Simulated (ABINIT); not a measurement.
K:

```
K
1.0
    10.07961    0.00000    0.00000
     0.00000   10.07961    0.00000
     0.00000    0.00000    4.32460
K
1
Direct
  0.00000 0.00000 0.00000
```

This isn't the form of K at room conditions, which is bcc.

- Program: ABINIT 10.8.3 (patched build)
- Task: single point
- Functional: PBE
- Potentials or basis: JTH PAW PBE v2.0
- Cutoff: 435 eV
- k mesh: 3 × 3 × 6
- Occupations: fermi-dirac, width 0.05 eV
- Spin: no spin polarisation

On this cell: pressure 0.0 GPa; band gap on the k mesh none (metal or under the smearing width).

The same run follows on a disturbed copy (cell strained at random at fixed volume):

```xyz
1
Lattice="10.2880 0.0362 -0.0363 0.0362 9.8272 -0.0701 -0.0156 -0.0301 4.3462" Properties=species:S:1:pos:R:3 pbc="T T T"
K     0.0360    0.0029    0.0077
```

Task: What changes?

Result: The energy (extrapolated to zero smearing) moves by +0.8 meV/atom; pressure 0.0 GPa; band gap on the k mesh none (metal or under the smearing width).

Timing: of two timed runs behind this (PBE single point), the shorter took 49 s of wall time and the longer 2 min, on one thread of Arm Neoverse V1. Launch command: `abinit run.abi > log 2>&1`. The hosts were shared with other jobs.
